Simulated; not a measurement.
# WO3 (100): surface energy and levels, part 2 of 4

Aim: for WO3, cut the (100) surface, relax it and get its surface energy and levels.

DFT PBE, scalar-relativistic, plane waves, PAW. The steps go on from the part before.

## (4) Changing settings: hubbard.sites [{species: W, l: d, u_eff: 8.0}], hubbard.double_counting fll, scf.algorithm density_mixing

input.yaml reads:

```yaml
crystal:
  lattice:
    - [4.0145958794, 0.0, 0.0]
    - [0.0, 5.3429800215, 0.0]
    - [0.0, 0.0, 29.6931950591]
  atoms:
    - { symbol: O, position: [0.0, 0.75, 0.252583125] }
    - { symbol: O, position: [0.0, 0.25, 0.252583125] }
    - { symbol: W, position: [0.0686387777, 0.0, 0.2975680114] }
    - { symbol: O, position: [0.5049758096, 0.0, 0.2975680114] }
    - { symbol: O, position: [0.0, 0.75, 0.3425528977] }
    - { symbol: O, position: [0.0, 0.25, 0.3425528977] }
    - { symbol: W, position: [0.9313612223, 0.5, 0.3875377841] }
    - { symbol: O, position: [0.4950241904, 0.5, 0.3875377841] }
    - { symbol: O, position: [0.0, 0.75, 0.4325226705] }
    - { symbol: O, position: [0.0, 0.25, 0.4325226705] }
    - { symbol: W, position: [0.0686387777, 0.0, 0.4775075568] }
    - { symbol: O, position: [0.5049758096, 0.0, 0.4775075568] }
    - { symbol: O, position: [0.0, 0.75, 0.5224924432] }
    - { symbol: O, position: [0.0, 0.25, 0.5224924432] }
    - { symbol: W, position: [0.9313612223, 0.5, 0.5674773295] }
    - { symbol: O, position: [0.4950241904, 0.5, 0.5674773295] }
    - { symbol: O, position: [0.0, 0.75, 0.6124622159] }
    - { symbol: O, position: [0.0, 0.25, 0.6124622159] }
    - { symbol: W, position: [0.0686387777, 0.0, 0.6574471023] }
    - { symbol: O, position: [0.5049758096, 0.0, 0.6574471023] }
    - { symbol: O, position: [0.0, 0.75, 0.7024319886] }
    - { symbol: O, position: [0.0, 0.25, 0.7024319886] }
    - { symbol: W, position: [0.9313612223, 0.5, 0.747416875] }
    - { symbol: O, position: [0.4950241904, 0.5, 0.747416875] }
basis:
  ecutwfc: 420
kpoints:
  mp_grid: { grid: [7, 5, 1] }
hamiltonian:
  xc: pbe
  hubbard: { sites: [{ species: W, l: d, u_eff: 8.0 }], double_counting: fll }
scf:
  occupations: { method: gaussian, width: 0.05 }
  algorithm: density_mixing
output:
  forces: true
  eigenvalues: true
  stress: true
efield:
  axis: 3
  dipole_correction: true
  ramp_width: 0.04
```

Started as:

```console
$ dft run input.yaml --threads 2 --pin off --max-ram 5120MiB --backend cpu --events-out ev --progress --plain --runs-dir out
```

Log:

```text
Warning: RAYON_NUM_THREADS=2 ignored (pool sized by the plan → 2); use --threads N
O: projections on atomic orbitals take those of the free atom [He] 2s2 2p4, of charge +0.00 (hamiltonian.pseudopotentials.projection_atoms); the dataset's partial waves leave at most 1.9e-8 of an orbital's norm unspanned inside its sphere
W: projections on atomic orbitals take those of the free atom [Kr 4d10 4f14] 5s2 5p6 5d4 6s2, of charge +0.00 (hamiltonian.pseudopotentials.projection_atoms); the dataset's partial waves leave at most 6.5e-5 of an orbital's norm unspanned inside its sphere
Engine: dft, x86_64-unknown-linux-gnu
Pseudopotentials: kind: paw
Pseudopotential: O, paw, valence charge 6, recommended cutoff 420 eV (normal), O.paw
Pseudopotential: W, paw, valence charge 14, recommended cutoff 420 eV (normal), W.paw
Functional definition: PBE
  parameter kappa = 0.804
  parameter beta = 0.06672455060314922
  exchange = pbe_x(kappa = kappa, mu = beta*pi^2/3)
  correlation = pbe_c(beta = beta)
Crystal: 24 atoms, lattice volume = 636.916 Å³
Basis set: ecut = 420 eV, 12383 PW (Γ), exchange–correlation on 54×72×400 points (8 copies of the dense FFT grid, shifted against one another)
Bands: 120, of which v1, the nominal top of the filled ones, is band 96 counted from 1 (95 counted from 0)
Symmetry: 2 space group operations
Space group: Pm (ITA 6), of the structure as read, at distance tolerance 8.6e-5 Å
k-points: 12 of 35 (time reversal used)
Non-local potential: O, projectors of the file, l = 0: 2, l = 1: 2, l = 2: 1
Non-local potential: W, projectors of the file, l = 0: 3, l = 1: 2, l = 2: 2, l = 3: 1
PAW form: soft (Blöchl's): semilocal exchange-correlation on the pseudo side does not see the compensation charge
PAW one-centre angular grid: O, 110 points (default); XC on 64 Gauss nodes
PAW one-centre angular grid: W, 590 points (default); XC on 64 Gauss nodes
Initial density: superposition of atomic densities (neutral atoms: chi_scale 0, normalization atom)
Initial wavefunctions: pseudopotential atomic-orbital guess
Functional: x = pbe(κ = 0.804, μ = 0.2195149727645171), c = pbe(β = 0.06672455060314922)
SCF iter   1: F=—  HF=-72516.146682 eV  |F-HF|=—  |Δ(HF+E_count)|=         —  Δρ=1.60e-1  dr2=2.91e2  ethr=3.10e-3  p=-0.000 e·Å  D=-8.05e-9 V/Å  ΔV_dip=0.00 eV  dr2_dipole=1.35e2  V_vac-E_F(+/−)=7.34/7.34 eV  ⟨swp⟩=6.7  Hψ=5887  notcnv=0  defer=46
efield: sawtooth ramp at fractional position 0.9800 (placed from the atoms, in the widest stretch of the axis that holds none; the zero of the levels goes with the place), width 0.0400; the density the first Hamiltonian is built on has a dipole p = -0.000 e·Å; the dipole correction subtracts the counter field D = -8.05e-9 V/Å, which shifts the + side's vacuum level by +0.00 eV against the − side's; the planar-averaged density in the ramp window peaks in size at 1.2e-6 e/Å³
preconditioner: auto → Resta (q_TF=auto, 2.234 Å⁻¹)  ε∞=2.6  [insulator: Δε(μ)=4.780 eV  Ē_g=13.911 eV  σ=0.050 eV  W_gap=1.00  n_scr=128 (ndim 8)  ℏωp=17.7 eV  f_vac=0.455  D(μ)=0.00/eV (n_scr^D=0)  ε∞_Penn≈2.6  vacuum switching on, ρ_ref=1.4e-2 e/Å³]
SCF iter   2: F=—  HF=-74411.369732 eV  |F-HF|=—  |Δ(HF+E_count)|=    1.90e3  Δρ=5.70e-1  dr2=1.04e5  ethr=3.10e-3  p=7.338 e·Å  D=2.08e0 V/Å  ΔV_dip=-61.91 eV  dr2_dipole=1.35e5  V_vac-E_F(+/−)=-16.27/45.64 eV  ⟨swp⟩=44.7  Hψ=53225  notcnv=3  defer=281  recentre
preconditioner: auto → LDOS  [metal: Δε(μ)=0.029 eV  Ē_g=22.456 eV  σ=0.050 eV  W_gap=0.30  n_scr=128 (ndim 8)  ℏωp=17.9 eV  f_vac=0.484  D(μ)=14.74/eV (n_scr^D=94)  β→1.0]
SCF iter   3: F=—  HF=-72507.309887 eV  |F-HF|=—  |Δ(HF+E_count)|=    1.90e3  Δρ=1.46e-1  dr2=2.61e2  ethr=3.10e-3  p=0.095 e·Å  D=2.70e-2 V/Å  ΔV_dip=-0.80 eV  dr2_dipole=1.31e2  V_vac-E_F(+/−)=6.70/7.51 eV  ⟨swp⟩=20.4  Hψ=20876  notcnv=0  defer=205
SCF iter   4: F=—  HF=-72497.448925 eV  |F-HF|=—  |Δ(HF+E_count)|=    9.86e0  Δρ=1.37e-1  dr2=2.36e2  ethr=3.10e-3  p=0.224 e·Å  D=6.37e-2 V/Å  ΔV_dip=-1.89 eV  dr2_dipole=1.26e2  V_vac-E_F(+/−)=6.61/8.52 eV  ⟨swp⟩=9.5  Hψ=2831  notcnv=0  defer=214
SCF iter   5: F=—  HF=-72487.236653 eV  |F-HF|=—  |Δ(HF+E_count)|=    1.02e1  Δρ=1.25e-1  dr2=4.75e2  ethr=3.10e-3  p=0.566 e·Å  D=1.61e-1 V/Å  ΔV_dip=-4.78 eV  dr2_dipole=3.64e2  V_vac-E_F(+/−)=5.47/10.29 eV  ⟨swp⟩=10.3  Hψ=4041  notcnv=0  defer=217  recentre
SCF iter   6: F=—  HF=-72484.390030 eV  |F-HF|=—  |Δ(HF+E_count)|=    2.85e0  Δρ=1.08e-1  dr2=2.02e2  ethr=3.10e-3  p=0.492 e·Å  D=1.40e-1 V/Å  ΔV_dip=-4.15 eV  dr2_dipole=1.08e2  V_vac-E_F(+/−)=5.82/10.01 eV  ⟨swp⟩=8.1  Hψ=2835  notcnv=0  defer=191
SCF iter   7: F=—  HF=-72492.944697 eV  |F-HF|=—  |Δ(HF+E_count)|=    8.55e0  Δρ=1.73e-1  dr2=2.65e3  ethr=3.10e-3  p=0.508 e·Å  D=1.44e-1 V/Å  ΔV_dip=-4.28 eV  dr2_dipole=2.36e3  V_vac-E_F(+/−)=7.31/11.68 eV  ⟨swp⟩=16.6  Hψ=7569  notcnv=0  defer=196  recentre
SCF iter   8: F=—  HF=-72480.906543 eV  |F-HF|=—  |Δ(HF+E_count)|=    1.20e1  Δρ=9.38e-2  dr2=1.65e2  ethr=3.10e-3  p=-0.012 e·Å  D=-3.36e-3 V/Å  ΔV_dip=0.10 eV  dr2_dipole=1.22e2  V_vac-E_F(+/−)=8.65/8.62 eV  ⟨swp⟩=11.4  Hψ=6885  notcnv=0  defer=197
SCF iter   9: F=—  HF=-72474.572640 eV  |F-HF|=—  |Δ(HF+E_count)|=    6.33e0  Δρ=6.94e-2  dr2=1.27e2  ethr=3.10e-3  p=-0.216 e·Å  D=-6.14e-2 V/Å  ΔV_dip=1.82 eV  dr2_dipole=1.12e2  V_vac-E_F(+/−)=10.49/8.77 eV  ⟨swp⟩=4.8  Hψ=2478  notcnv=0  defer=220
SCF iter  10: F=—  HF=-72473.076748 eV  |F-HF|=—  |Δ(HF+E_count)|=    1.50e0  Δρ=5.17e-2  dr2=1.26e2  ethr=3.10e-3  p=-0.196 e·Å  D=-5.57e-2 V/Å  ΔV_dip=1.65 eV  dr2_dipole=1.27e2  V_vac-E_F(+/−)=8.18/6.59 eV  ⟨swp⟩=9.9  Hψ=4063  notcnv=0  defer=227
[... 28 lines left out ...]
SCF iter  39: F=—  HF=-72467.101476 eV  |F-HF|=—  |Δ(HF+E_count)|=   1.17e-5  Δρ=3.44e-5  dr2=4.09e-6  ethr=4.48e-9  p=0.612 e·Å  D=1.74e-1 V/Å  ΔV_dip=-5.17 eV  dr2_dipole=6.93e-8  V_vac-E_F(+/−)=4.15/9.31 eV  ⟨swp⟩=2.0  Hψ=1867  notcnv=0  defer=201
SCF iter  40: F=—  HF=-72467.101479 eV  |F-HF|=—  |Δ(HF+E_count)|=   3.36e-6  Δρ=2.69e-5  dr2=2.32e-6  ethr=2.13e-9  p=0.612 e·Å  D=1.74e-1 V/Å  ΔV_dip=-5.17 eV  dr2_dipole=9.13e-8  V_vac-E_F(+/−)=4.15/9.31 eV  ⟨swp⟩=2.0  Hψ=1799  notcnv=0  defer=201
SCF iter  41: F=—  HF=-72467.101480 eV  |F-HF|=—  |Δ(HF+E_count)|=   1.08e-6  Δρ=2.23e-5  dr2=1.41e-6  ethr=1.21e-9  p=0.612 e·Å  D=1.74e-1 V/Å  ΔV_dip=-5.17 eV  dr2_dipole=1.10e-7  V_vac-E_F(+/−)=4.15/9.31 eV  ⟨swp⟩=2.0  Hψ=1878  notcnv=0  defer=201
SCF iter  42: F=—  HF=-72467.101483 eV  |F-HF|=—  |Δ(HF+E_count)|=   2.58e-6  Δρ=1.74e-5  dr2=8.49e-7  ethr=7.37e-10  p=0.612 e·Å  D=1.74e-1 V/Å  ΔV_dip=-5.17 eV  dr2_dipole=3.18e-8  V_vac-E_F(+/−)=4.15/9.31 eV  ⟨swp⟩=2.0  Hψ=1764  notcnv=0  defer=201
SCF iter  43: F=—  HF=-72467.101485 eV  |F-HF|=—  |Δ(HF+E_count)|=   2.28e-6  Δρ=1.46e-5  dr2=7.90e-7  ethr=4.42e-10  p=0.612 e·Å  D=1.74e-1 V/Å  ΔV_dip=-5.17 eV  dr2_dipole=8.41e-9  V_vac-E_F(+/−)=4.15/9.31 eV  ⟨swp⟩=2.1  Hψ=2034  notcnv=0  defer=201
SCF iter  44: F=—  HF=-72467.101487 eV  |F-HF|=—  |Δ(HF+E_count)|=   1.64e-6  Δρ=9.02e-6  dr2=2.95e-7  ethr=4.11e-10  p=0.612 e·Å  D=1.74e-1 V/Å  ΔV_dip=-5.17 eV  dr2_dipole=7.30e-8  V_vac-E_F(+/−)=4.15/9.31 eV  ⟨swp⟩=2.0  Hψ=2016  notcnv=0  defer=201
SCF iter  45: F=—  HF=-72467.101487 eV  |F-HF|=—  |Δ(HF+E_count)|=   4.28e-7  Δρ=8.16e-6  dr2=2.53e-7  ethr=1.54e-10  p=0.612 e·Å  D=1.74e-1 V/Å  ΔV_dip=-5.17 eV  dr2_dipole=6.11e-8  V_vac-E_F(+/−)=4.15/9.31 eV  ⟨swp⟩=2.0  Hψ=1689  notcnv=0  defer=201
SCF iter  46: F=—  HF=-72467.101488 eV  |F-HF|=—  |Δ(HF+E_count)|=   6.10e-7  Δρ=7.12e-6  dr2=2.23e-7  ethr=1.32e-10  p=0.612 e·Å  D=1.74e-1 V/Å  ΔV_dip=-5.17 eV  dr2_dipole=2.11e-8  V_vac-E_F(+/−)=4.15/9.31 eV  ⟨swp⟩=2.0  Hψ=1959  notcnv=0  defer=201
SCF iter  47: F=—  HF=-72467.101489 eV  |F-HF|=—  |Δ(HF+E_count)|=   6.46e-7  Δρ=5.12e-6  dr2=1.39e-7  ethr=1.16e-10  p=0.612 e·Å  D=1.74e-1 V/Å  ΔV_dip=-5.17 eV  dr2_dipole=2.06e-10  V_vac-E_F(+/−)=4.15/9.31 eV  ⟨swp⟩=2.3  Hψ=2005  notcnv=0  defer=201
SCF iter  48: F=-72467.101489 eV  HF=-72467.101489 eV  |F-HF|=3.46e-7  |Δ(HF+E_count)|=   1.36e-8  Δρ=3.95e-6  dr2=6.82e-8  ethr=5.21e-11  p=0.612 e·Å  D=1.74e-1 V/Å  ΔV_dip=-5.17 eV  dr2_dipole=1.38e-9  V_vac-E_F(+/−)=4.15/9.31 eV  ⟨swp⟩=31.9  Hψ=14064  notcnv=0
SCF 1 converged in 48 iterations: F = -72467.101489 eV  dr2 = 6.82e-8
SCF converged after 48 iterations
Free energy (F): -72467.101489 eV
Harris-Foulkes:  -72467.101489 eV  (|F-HF|=3.46e-7)
Internal energy: -72467.090926 eV  (E = F + TS)
E sigma→0 (E₀):  -72467.096207 eV
Entropy (-TS):   -0.010563 eV (-0.440 meV/atom)
Fermi energy:    0.154875 eV
Dipole field:    D = 0.174002 V/Å  (p = 0.612454 e·Å, saw-weighted, corrected)
Work function:   Φ+ = 4.1477 eV   Φ− = 9.3143 eV
Levels:          The Fermi level and band energies are counted from a zero that moves with the ramp; work functions are not
--- Per-component energies (eV) ---
  E_band       = -3271.647428
  E_kinetic    = 5799.562200
  E_local      = -180166.643805  (includes V_loc(G=0)·N_el)
  E_nonlocal   = 850.089619
  E_hartree    = 87351.421475
  E_xc         = -2903.144085
  E_vxc        = -3089.939889  (∫ρ·V_xc dr)
  E_hubbard    = 51.505406  (on-site DFT+U / exact-exchange correction)
  E_vhub       = 17.947775  (the Hubbard potential's part of the band-sum identity)
  E_paw        = -54211.175811  (= ΣΔE_a)
  E_vpaw       = -1380.047342  (= ΣTr[D̂ρ^β])
  E_aug_tail   = 0.043757  (compensation charges beyond the density's cutoff)
  E_efield     = 0.053284  (sawtooth field / dipole correction)
  E_vefield    = -5.471552  (∫n·V_field dr)
  E_ewald      = 70761.197035
  E_smearing   = -0.010563  (= −TS)
  E_closure    = 0.000000  (closes the sum)
  Σ components = -72467.101489   (vs F -72467.101489, Δ=0.00e0)
--- Forces (eV/Å), atoms counted from 1 ---
  atom   1  O     -0.06397534     1.00937745     0.75172042
  atom   2  O     -0.06397534    -1.00937745     0.75172042
  atom   3  W     -1.06923790     0.00000000    -3.36810983
  atom   4  O      1.66319346     0.00000000     0.13061121
  atom   5  O     -0.24017481    -0.84610096     1.02901177
  atom   6  O     -0.24017481     0.84610096     1.02901177
  atom   7  W      0.20177454     0.00000000    -0.84714653
  atom   8  O     -0.26944634     0.00000000     0.08839368
  atom   9  O      0.05888582     0.22246566     0.26225635
  atom  10  O      0.05888582    -0.22246566     0.26225635
  atom  11  W     -0.23140450     0.00000000    -0.38779984
  atom  12  O      0.21696200     0.00000000     0.04552746
  atom  13  O     -0.03065147    -0.12074819     0.16057972
  atom  14  O     -0.03065147     0.12074819     0.16057972
  atom  15  W      0.25960285     0.00000000    -0.33626408
  atom  16  O     -0.21847252     0.00000000     0.04473965
  atom  17  O      0.05177493     0.14132674     0.18682188
  atom  18  O      0.05177493    -0.14132674     0.18682188
  atom  19  W     -0.52077349     0.00000000    -0.30432738
  atom  20  O      0.25940000     0.00000000     0.07466343
  atom  21  O      0.22785683     0.76249476     0.64837993
  atom  22  O      0.22785683    -0.76249476     0.64837993
  atom  23  W      1.80367408     0.00000000    -3.36939445
  atom  24  O     -2.10287497     0.00000000     2.15165328
  max |Σ_I F_I| component: 1.71e-4 eV/Å
--- Stress (GPa, compression-positive) ---
        0.963506       0.000000      -0.170963
        0.000000       0.314094       0.000000
       -0.170963       0.000000      -0.212430
  P = ⅓ Tr σ = 0.3551 GPa (3.551 kbar)
--- Band table (eV; the first three rows and the last of 12) ---
  k-point 0: bands = ["-75.9534", "-75.8854", "-75.7899", "-75.6165", "-75.0780", "-74.8200", "-40.2155", "-40.1156", "-40.1111", "-40.0927", "-40.0366", "-40.0361", "-40.0144", "-39.9902", "-39.9431", "-39.9413", "-39.8484", "-39.7722", "-39.7704", "-39.2740", "-39.1585", "-38.9968", "-38.9868", "-38.8131", "-18.4661", "-18.2516", "-18.0203", "-17.7429", "-17.5112", "-17.3726", "-17.3675", "-17.2321", "-17.1608", "-17.1502", "-16.9867", "-16.9331", "-16.7875", "-16.7048", "-16.5412", "-16.4758", "-15.5764", "-15.2940", "-6.6701", "-6.6510", "-6.0307", "-5.9905", "-5.6912", "-5.1722", "-5.1504", "-4.7328", "-4.4089", "-4.3208", "-4.1163", "-3.9087", "-3.8488", "-3.6287", "-3.3731", "-3.3108", "-3.3028", "-3.2375", "-3.1663", "-3.1071", "-3.1049", "-3.0299", "-2.9730", "-2.9387", "-2.8052", "-2.7025", "-2.6007", "-2.5889", "-2.4788", "-2.3939", "-2.3338", "-2.2739", "-2.2124", "-2.1004", "-2.0847", "-1.8954", "-1.8404", "-1.7978", "-1.7330", "-1.7035", "-1.6106", "-1.5608", "-1.3119", "-1.2326", "-1.2262", "-1.0286", "-0.8500", "-0.8478", "-0.5966", "-0.5881", "-0.5737", "-0.3084", "-0.1760", "0.0126", "0.6918", "1.3780", "2.2095", "2.2460", "2.3165", "2.8180", "2.8330", "3.1018", "3.3855", "3.5086", "4.0141", "4.0485", "4.1077", "4.2981", "4.3490", "4.5687", "4.7706", "4.8279", "4.8944", "5.2390", "5.2890", "5.2978", "5.5184", "5.6408"]
  k-point 1: bands = ["-75.9530", "-75.8852", "-75.7897", "-75.6163", "-75.0778", "-74.8199", "-40.2155", "-40.1164", "-40.1107", "-40.0929", "-40.0371", "-40.0354", "-40.0144", "-39.9902", "-39.9428", "-39.9414", "-39.8484", "-39.7723", "-39.7701", "-39.2741", "-39.1585", "-38.9967", "-38.9869", "-38.8130", "-18.4160", "-18.2064", "-18.0032", "-17.7756", "-17.5561", "-17.3988", "-17.3108", "-17.2740", "-17.1774", "-17.1196", "-16.9789", "-16.9471", "-16.7677", "-16.7393", "-16.5349", "-16.4975", "-15.5494", "-15.3300", "-6.7041", "-6.6409", "-6.0469", "-5.9943", "-5.5320", "-5.1875", "-5.1134", "-4.5523", "-4.3459", "-4.3096", "-3.9672", "-3.8652", "-3.8406", "-3.5780", "-3.3683", "-3.3187", "-3.2711", "-3.2109", "-3.1776", "-3.1510", "-3.0541", "-3.0050", "-2.9374", "-2.9030", "-2.8194", "-2.7158", "-2.6289", "-2.5954", "-2.4870", "-2.4260", "-2.3962", "-2.3018", "-2.2237", "-2.1808", "-2.1491", "-1.9867", "-1.8843", "-1.8357", "-1.7508", "-1.6950", "-1.6349", "-1.5591", "-1.5258", "-1.3920", "-1.2958", "-1.1010", "-1.0972", "-0.9078", "-0.7383", "-0.5708", "-0.5042", "-0.3362", "-0.2541", "-0.1566", "0.4899", "1.6053", "2.2604", "2.3752", "2.6790", "2.7699", "2.9381", "3.3630", "3.4247", "3.5436", "3.8692", "4.0505", "4.2409", "4.3519", "4.4353", "4.6332", "4.7750", "4.8367", "5.0764", "5.2233", "5.2710", "5.3085", "5.3444", "5.4975"]
  k-point 2: bands = ["-75.9524", "-75.8848", "-75.7893", "-75.6159", "-75.0774", "-74.8197", "-40.2155", "-40.1176", "-40.1101", "-40.0934", "-40.0369", "-40.0355", "-40.0144", "-39.9902", "-39.9425", "-39.9416", "-39.8484", "-39.7725", "-39.7698", "-39.2743", "-39.1585", "-38.9965", "-38.9871", "-38.8128", "-18.3518", "-18.0801", "-17.9501", "-17.8199", "-17.6612", "-17.3884", "-17.3647", "-17.3242", "-17.1623", "-17.1139", "-16.9685", "-16.9508", "-16.7654", "-16.7425", "-16.5472", "-16.5085", "-15.5045", "-15.3927", "-6.7100", "-6.6749", "-6.0889", "-5.9885", "-5.2780", "-5.1501", "-5.0504", "-4.3081", "-4.2493", "-3.9989", "-3.7987", "-3.7762", "-3.6571", "-3.5158", "-3.4141", "-3.2997", "-3.2538", "-3.2041", "-3.1654", "-3.1257", "-3.0808", "-3.0053", "-2.9312", "-2.9005", "-2.8423", "-2.8029", "-2.7724", "-2.6767", "-2.6551", "-2.6482", "-2.5233", "-2.3401", "-2.2929", "-2.2684", "-2.2127", "-2.0883", "-1.8747", "-1.8405", "-1.7358", "-1.7049", "-1.6705", "-1.6523", "-1.5832", "-1.5223", "-1.4684", "-1.4146", "-1.1900", "-1.1387", "-0.8526", "-0.7104", "-0.4824", "-0.3487", "-0.2866", "-0.0916", "0.0715", "2.1254", "2.3244", "2.4526", "2.7252", "2.9482", "3.1932", "3.5191", "3.5582", "3.6706", "4.0084", "4.0812", "4.2101", "4.3369", "4.5245", "4.6992", "4.7217", "4.8878", "5.0930", "5.1463", "5.2404", "5.2581", "5.3462", "5.5157"]
  k-point 11: bands = ["-75.9528", "-75.8850", "-75.7895", "-75.6161", "-75.0777", "-74.8198", "-40.2452", "-40.1451", "-40.1107", "-40.0920", "-40.0457", "-40.0350", "-40.0328", "-40.0233", "-39.9410", "-39.9401", "-39.8781", "-39.7709", "-39.7683", "-39.2724", "-39.1893", "-38.9959", "-38.9855", "-38.8122", "-17.7833", "-17.6962", "-17.5749", "-17.5192", "-17.3893", "-17.2367", "-17.0285", "-16.9097", "-16.9000", "-16.7784", "-16.7549", "-16.6738", "-16.5694", "-16.5312", "-16.4932", "-16.3399", "-15.4951", "-15.3916", "-6.7662", "-6.6475", "-6.6421", "-6.2835", "-6.1594", "-6.0815", "-6.0312", "-5.9693", "-5.8753", "-5.5525", "-5.3422", "-5.1892", "-5.0795", "-5.0137", "-4.8802", "-4.7360", "-4.6802", "-4.2211", "-4.2046", "-3.9681", "-3.8675", "-3.8136", "-3.7955", "-3.7233", "-3.5758", "-3.4596", "-3.4142", "-3.2547", "-3.1469", "-3.0496", "-3.0237", "-2.9169", "-2.7663", "-2.5951", "-1.7638", "-1.6725", "-1.6062", "-1.5182", "-1.3173", "-1.2722", "-1.2626", "-1.1978", "-0.9454", "-0.8580", "-0.8153", "-0.7599", "-0.6232", "-0.5164", "-0.4277", "-0.3306", "-0.2936", "0.0685", "0.1115", "0.1307", "0.2420", "2.5837", "3.3886", "3.7201", "3.9701", "4.0021", "4.1409", "4.2291", "4.2874", "4.3791", "4.5142", "4.5687", "4.6336", "4.8672", "4.9358", "5.1158", "5.2521", "5.2677", "5.7051", "5.7508", "6.0835", "6.7557", "6.8942", "7.0873"]
Occupation matrices written to <dir>
```

Wall time 5.5 min (2 threads of Intel Xeon Platinum 8259CL at 2.50GHz (Skylake/Cascade Lake), shared host); peak memory 1.8 GiB.

```
    run     ending                                                   energy change  gap (eV)  force (eV/Å)  cycles     time
 step 3  converged                                                               0      0.00          6.60      19     81 s
variant  converged  +2.23 eV/atom (Hubbard term changed: no physical gain or loss)      0.00          3.82      48  5.5 min
```

Changing the Hubbard U, double counting of the Hubbard term and solver moves the energy by +2.23 eV/atom, and the largest force goes from 6.60 to 3.82 eV/Å. The U term adds an energy of its own, so the shift says nothing about which run is better. Cost: 48 SCF cycles against 19, 5.5 min against 81 s.

(Continued in part 3 of 4.)
